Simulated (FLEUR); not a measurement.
# GeSe (Fm-3m) in FLEUR: notebook, part 2 of 2

FLEUR MaX-R8.1 (later development tree). The steps go on from the part before.

**3. Equation of state, PBE, 21.27 Å³/atom (volume scaled by 0.96)**

The input, inp.xml:

```xml
<?xml version="1.0" encoding="UTF-8" standalone="no"?>
<fleurInput fleurInputVersion="0.39">
   <comment>
      GeSe                                                                                                
   </comment>
   <calculationSetup>
      <cutoffs Kmax="3.8" Gmax="11.8" GmaxXC="11.8" numbands="0"/>
      <scfLoop itmax="60" minDistance="0.00001" maxIterBroyd="15" imix="Anderson" alpha="0.05" precondParam="0.0" spinf="2.0" sdNocoIR="T"/>
      <coreElectrons ctail="T" frcor="F" kcrel="0" coretail_lmax="0"/>
      <xcFunctional name="pbe" relativisticCorrections="F"/>
      <magnetism jspins="1"/>
      <soc l_soc="F" theta="0.0" phi="0.0" spav="F"/>
      <expertModes spex="0" secvar="F"/>
      <geometryOptimization l_f="F" forcealpha="1.0" forcemix="BFGS" epsdisp="0.0005" epsforce="0.0002"/>
      <ldaU l_linMix="F" mixParam="0.05" spinf="1.0"/>
   </calculationSetup>
   <cell>
      <bzIntegration valenceElectrons="38.0" mode="hist" fermiSmearingEnergy="0.00183747">
         <kPointListSelection listName="default-1"/>
         <!-- k-points included here -->
         <xi:include xmlns:xi="http://www.w3.org/2001/XInclude" href="kpts.xml"> </xi:include>
      </bzIntegration>
      <!-- symmetry operations included here -->
      <xi:include xmlns:xi="http://www.w3.org/2001/XInclude" href="sym.xml"> </xi:include>
      <bulkLattice scale="0.9864848297">
         <bravaisMatrix>
            <row-1>    0.0000000000000000     5.3072082419598008     5.3072082419598008</row-1>
            <row-2>    5.3072082419598008     0.0000000000000000     5.3072082419598008</row-2>
            <row-3>    5.3072082419598008     5.3072082419598008     0.0000000000000000</row-3>
         </bravaisMatrix>
      </bulkLattice>
   </cell>
   <atomSpecies>
      <species name="Selenium (Se)" element="Se" atomicNumber="34">
         <mtSphere radius="2.38" gridPoints="813" logIncrement="0.015"/>
         <atomicCutoffs lmax="10" lnonsphr="8"/>
         <electronConfig flipSpins="F">
            <coreConfig>(1s1/2) (2s1/2) (2p1/2) (2p3/2) (3s1/2) (3p1/2) (3p3/2)</coreConfig>
            <valenceConfig>(3d3/2) (3d5/2) (4s1/2) (4p1/2) (4p3/2)</valenceConfig>
            <stateOccupation state="(4p1/2)" spinUp="0.666667" spinDown="0.666667"/>
            <stateOccupation state="(4p3/2)" spinUp="1.333333" spinDown="1.333333"/>
         </electronConfig>
         <energyParameters s="4" p="4" d="4" f="4"/>
         <lo type="SCLO" l="2" n="3" eDeriv="0"/>
         <lo type="SCLO" l="0" n="4" eDeriv="2"/>
         <lo type="SCLO" l="1" n="4" eDeriv="2"/>
         <lo type="SCLO" l="3" n="4" eDeriv="2"/>
      </species>
      <species name="Germanium (Ge)" element="Ge" atomicNumber="32">
         <mtSphere radius="2.38" gridPoints="813" logIncrement="0.015"/>
         <atomicCutoffs lmax="10" lnonsphr="8"/>
         <electronConfig flipSpins="F">
            <coreConfig>(1s1/2) (2s1/2) (2p1/2) (2p3/2)</coreConfig>
            <valenceConfig>(3s1/2) (3p1/2) (3p3/2) (4s1/2) (3d3/2) (3d5/2) (4p1/2) (4p3/2)</valenceConfig>
            <stateOccupation state="(4p1/2)" spinUp="0.333333" spinDown="0.333333"/>
            <stateOccupation state="(4p3/2)" spinUp="0.666667" spinDown="0.666667"/>
         </electronConfig>
         <energyParameters s="4" p="4" d="3" f="4"/>
         <lo type="SCLO" l="0" n="3" eDeriv="0"/>
         <lo type="SCLO" l="1" n="3" eDeriv="0"/>
         <lo type="SCLO" l="1" n="3" eDeriv="1"/>
         <lo type="HELO" l="2" n="4" eDeriv="0"/>
         <lo type="HELO" l="2" n="4" eDeriv="1"/>
         <lo type="SCLO" l="3" n="4" eDeriv="2"/>
      </species>
   </atomSpecies>
   <atomGroups>
      <atomGroup species="Selenium (Se)">
         <relPos label="                   1">1.000/2.000 1.000/2.000 1.000/2.000</relPos>
         <force calculate="T" relaxXYZ="TTT"/>
      </atomGroup>
      <atomGroup species="Germanium (Ge)">
         <relPos label="                   2">.0000000000 .0000000000 .0000000000</relPos>
         <force calculate="T" relaxXYZ="TTT"/>
      </atomGroup>
   </atomGroups>
   <output dos="F" band="F" slice="F">
      <checks vchk="F" cdinf="F"/>
      <bandDOS minEnergy="-.5*Htr" maxEnergy="0.5*Htr" sigma="0.015" storeEVData="T"/>
      <vacuumDOS vacdos="F" integ="F" star="F" nstars="0" locx1="0.0" locy1="0.0" locx2="0.0" locy2="0.0" nstm="0" tworkf="0.0"/>
      <unfoldingBand unfoldBand="F" supercellX="1" supercellY="1" supercellZ="1"/>
      <plotting iplot="0" polar="F">
         <plot TwoD="T" vec1="  1.0  0.0  0.0" vec2="  0.0  1.0  0.0" vec3="  0.0  0.0  1.0" zero="  0.0  0.0  0.0" file="plot"/>
      </plotting>
      <chargeDensitySlicing numkpt="0" minEigenval="0.0" maxEigenval="0.0" nnne="0" pallst="F"/>
      <specialOutput eonly="F"/>
      <moessbauerParams electricFieldGradient="T" isomerShift="T" coreHyperfine="T" valenceHyperfine="T"/>
      <magneticCircularDichroism mcd="F" energyLo="-10.0" energyUp="0.0"/>
   </output>
  <!-- We include the file relax.xml here to enable relaxations (see documentation) -->
  <xi:include xmlns:xi="http://www.w3.org/2001/XInclude" href="relax.xml"> <xi:fallback/> </xi:include>
</fleurInput>
```

Potentials or basis: all-electron, FLAPW.

Run with:

```
$ inpgen -f crystal.txt -profile fastHighL
$ # inp.xml edited to the form shown
$ fleur_MPI
```

Results (log left out):

```yaml
Free_energy: -123249.5072 eV
Band_gap_on_the_k_mesh: 0.28 eV, direct
Valence_electrons_inside_the_program's_atomic_spheres: Se 14.43; Ge 20.26 (radii Se 2.38, Ge 2.38 bohr)
```

Caveat: the plane-wave cutoff is short for the semicore states, which can make moduli rough.

**4. Equation of state, PBE, 21.71 Å³/atom (volume scaled by 0.98)**

Edit inp.xml of step 3 so:

```diff
@@ -24,3 +24,3 @@
       <xi:include xmlns:xi="http://www.w3.org/2001/XInclude" href="sym.xml"> </xi:include>
-      <bulkLattice scale="0.9864848297">
+      <bulkLattice scale="0.9932883884">
          <bravaisMatrix>
```

Run with:

```
$ inpgen -f crystal.txt -profile fastHighL
$ # inp.xml edited to the form shown
$ fleur_MPI
```

Results (log left out):

| Item | Value |
| --- | --- |
| Free energy | -123249.5270 eV |
| Band gap on the k mesh | 0.21 eV, direct |
| Valence electrons inside the program's atomic spheres | Se 14.42; Ge 20.24 (radii Se 2.38, Ge 2.38 bohr) |

Caveat: the plane-wave cutoff is short for the semicore states, which can make moduli rough.

**5. Equation of state, PBE, 22.15 Å³/atom**

Edit inp.xml of step 4 so:

```diff
@@ -24,3 +24,3 @@
       <xi:include xmlns:xi="http://www.w3.org/2001/XInclude" href="sym.xml"> </xi:include>
-      <bulkLattice scale="0.9932883884">
+      <bulkLattice scale="1.0000000000">
          <bravaisMatrix>
```

Run with:

```
$ inpgen -f crystal.txt -profile fastHighL
$ # inp.xml edited to the form shown
$ fleur_MPI
```

The run converged. Its results:

| Item | Value |
| --- | --- |
| Free energy | -123249.5388 eV |
| Band gap on the k mesh | 0.14 eV, direct |
| Valence electrons inside the program's atomic spheres | Se 14.40; Ge 20.22 (radii Se 2.38, Ge 2.38 bohr) |

Caveat: the plane-wave cutoff is short for the semicore states, which can make moduli rough.

**6. Equation of state, PBE, 22.59 Å³/atom (volume scaled by 1.02)**

Edit inp.xml of step 5 so:

```diff
@@ -24,3 +24,3 @@
       <xi:include xmlns:xi="http://www.w3.org/2001/XInclude" href="sym.xml"> </xi:include>
-      <bulkLattice scale="1.0000000000">
+      <bulkLattice scale="1.0066227096">
          <bravaisMatrix>
```

Potentials or basis: all-electron, FLAPW.

Run with:

```
$ inpgen -f crystal.txt -profile fastHighL
$ # inp.xml edited to the form shown
$ fleur_MPI
```

It converged, with:

```yaml
Free_energy: -123249.5437 eV
Band_gap_on_the_k_mesh: 0.07 eV, direct
Valence_electrons_inside_the_program's_atomic_spheres: Se 14.39; Ge 20.20 (radii Se 2.38, Ge 2.38 bohr)
```

Caveat: the plane-wave cutoff is short for the semicore states, which can make moduli rough.

**7. Equation of state, PBE, 23.04 Å³/atom (volume scaled by 1.04)**

Edit inp.xml of step 6 so:

```diff
@@ -24,3 +24,3 @@
       <xi:include xmlns:xi="http://www.w3.org/2001/XInclude" href="sym.xml"> </xi:include>
-      <bulkLattice scale="1.0066227096">
+      <bulkLattice scale="1.0131594038">
          <bravaisMatrix>
```

Run with:

```
$ inpgen -f crystal.txt -profile fastHighL
$ # inp.xml edited to the form shown
$ fleur_MPI
```

It converged, with:

```yaml
Free_energy: -123249.5421 eV
Band_gap_on_the_k_mesh: 0.01 eV, direct
Valence_electrons_inside_the_program's_atomic_spheres: Se 14.38; Ge 20.19 (radii Se 2.38, Ge 2.38 bohr)
```

Caveat: the plane-wave cutoff is short for the semicore states, which can make moduli rough.

**8. Equation of state, PBE, 23.48 Å³/atom (volume scaled by 1.06)**

Edit inp.xml of step 7 so:

```diff
@@ -24,3 +24,3 @@
       <xi:include xmlns:xi="http://www.w3.org/2001/XInclude" href="sym.xml"> </xi:include>
-      <bulkLattice scale="1.0131594038">
+      <bulkLattice scale="1.0196128224">
          <bravaisMatrix>
```

Run with:

```
$ inpgen -f crystal.txt -profile fastHighL
$ # inp.xml edited to the form shown
$ fleur_MPI
```

The run converged. Its results:

- Free energy: -123249.5347 eV
- Band gap on the k mesh: 0.05 eV, direct
- Valence electrons inside the program's atomic spheres: Se 14.37; Ge 20.17 (radii Se 2.38, Ge 2.38 bohr)

Caveat: the plane-wave cutoff is short for the semicore states, which can make moduli rough.

**9. Equation of state, PBE**

Potentials or basis: all-electron, FLAPW.

No new run: the results of the series are fitted here.

What came out:

| Item | Value |
| --- | --- |
| Equilibrium volume | 22.70 Å³/atom |
| Bulk modulus | 58 GPa |

Energy against volume, from the lowest point:
```csv
volume (Å³/atom),energy (meV/atom)
20.822,32.47
21.265,18.25
21.708,8.35
22.151,2.45
22.594,0.00
23.037,0.81
23.481,4.50
```

Caveat: the plane-wave cutoff is short for the semicore states, which can make moduli rough.
